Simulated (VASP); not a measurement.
A calculation with VASP 6.6.1 of FeH2O2 (ASE script, structure typed inline):

Contents of run.py:

```python
from ase import Atoms
from ase.calculators.vasp import Vasp
from ase.dft.bandgap import bandgap

atoms = Atoms(
    ['Fe', 'O', 'O', 'H', 'H'],
    cell=[[3.2433433422, 0.0, 0.0], [-1.6216716711, 2.8088177275, 0.0], [0.0, 0.0, 4.4856041235]],
    scaled_positions=[[0.0, 0.0, 0.0], [0.6666666667, 0.3333333333, 0.22768344], [0.3333333333, 0.6666666667, 0.77231656], [0.6666666667, 0.3333333333, 0.44314315], [0.3333333333, 0.6666666667, 0.55685685]],
    pbc=True,
)
atoms.set_initial_magnetic_moments([3.0, 0.0, 0.0, 0.0, 0.0])
calc = Vasp(
    directory='calc',
    xc='lda',
    pp='LDA',
    setups={'base': 'minimal', 'Fe': '_GW', 'O': '_GW', 'H': '_GW'},
    prec='Accurate',
    encut=550,
    ediff=1e-06,
    ismear=0,
    sigma=0.02,
    lreal=False,
    lasph=True,
    nelm=120,
    algo='Normal',
    isif=2,
    lwave=False,
    lcharg=True,
    ispin=2,
    lorbit=11,
    lmaxmix=4,
    lelf=True,
    lvhar=True,
    kpts=[9, 9, 6],
    gamma=True,
)
atoms.calc = calc

print('energy (eV):', atoms.get_potential_energy())
print('free energy (eV):', atoms.get_potential_energy(force_consistent=True))
print('forces (eV/A):')
print(atoms.get_forces())
print('stress (eV/A^3, Voigt):', atoms.get_stress())
print('Fermi level (eV):', calc.get_fermi_level())
print('moment (muB):', atoms.get_magnetic_moment())
print('site moments (muB):', atoms.get_magnetic_moments())
gap, top, bottom = bandgap(calc)
print('band gap (eV):', gap, 'from (spin, k, band)', top, 'to', bottom)
```

Potentials or basis: VASP PAW LDA potentials, release 64 (Fe_GW, O_GW, H_GW).

Run with:

```sh
$ python run.py
```

The cell comes from a database or a generator and needn't be the stable form of this composition.

Task: Write the same calculation in another form: native input, structure from a POSCAR.

Result: As run:

The input INCAR:

```
SYSTEM = FeH2O2
PREC     = Accurate       ! precision mode
ENCUT    = 550            ! plane-wave cutoff, eV
EDIFF    = 1E-6           ! SCF threshold, eV
ISMEAR   = 0              ! smearing method
SIGMA    = 0.02           ! smearing width, eV
LREAL    = .FALSE.        ! projectors in reciprocal space
LASPH    = .TRUE.         ! aspherical terms in the spheres
NELM     = 100            ! most SCF steps
ALGO     = Fast           ! electronic algorithm
ISIF     = 2              ! what is computed and relaxed
LWAVE    = .FALSE.        ! write WAVECAR
LCHARG   = .TRUE.         ! write CHGCAR
ISPIN    = 2              ! spin polarisation
MAGMOM   = 3 0 0 0 0      ! initial moments
LORBIT   = 11             ! projections on sites
LMAXMIX  = 4              ! l up to which the mixer works
GGA      = CA             ! functional
LELF     = .TRUE.         ! ELF
LVHAR    = .TRUE.       
NBANDS   = 23             ! bands
```

File KPOINTS:

```
regular mesh
0
G
  9 9 6
  0 0 0
```

The input POSCAR:

```
FeH2O2
1.0
    3.2433433422      0.0000000000      0.0000000000
   -1.6216716711      2.8088177275      0.0000000000
    0.0000000000      0.0000000000      4.4856041235
Fe O H
1 2 2
Cartesian
    0.0000000000      0.0000000000      0.0000000000
    1.6216716713      0.9362725757      1.0212977773
   -0.0000000002      1.8725451518      3.4643063462
    1.6216716713      0.9362725757      1.9877647409
   -0.0000000002      1.8725451518      2.4978393826
```

Potentials or basis: VASP PAW LDA potentials, release 64 (Fe_GW, O_GW, H_GW).

Command:

```console
$ cat potpaw_LDA.64/Fe_GW/POTCAR potpaw_LDA.64/O_GW/POTCAR potpaw_LDA.64/H_GW/POTCAR > POTCAR
$ mpirun -np 1 vasp_std > vasp.out
```

Both were run:

|  | ASE script, structure typed inline | native input, structure from a POSCAR |
| --- | --- | --- |
| Pressure | -6.6 GPa | -6.6 GPa |
| Largest force | 0.805 eV/Å | 0.804 eV/Å |
| Band gap on the k mesh | none (metal or under the smearing width) | none (metal or under the smearing width) |
| Net moment | 4.00 μB per cell | 4.00 μB per cell |
| Site moments | Fe +3.55; O +0.14; H +0.01 μB | Fe +3.55; O +0.14; H +0.01 μB |
| Valence electrons inside the program's atomic spheres | Fe 6.67; O 5.00; H 0.75 | Fe 6.67; O 5.00; H 0.75 |

Keys that steer only the numerical path or the files written may differ.

Caveat: a cell with one magnetic atom can't hold antiferromagnetic order, which such compounds often take; semilocal functionals often make such compounds metallic where correlation or magnetic order opens a gap, which also shifts bond lengths.

Timing: of two timed runs behind this (LDA single point; inputs of 5 atoms), the shorter took 2 min of wall time and the longer 2.3 min, on one MPI rank of Intel Xeon Platinum 8488C (Sapphire Rapids). The hosts were shared, so the times are rough.
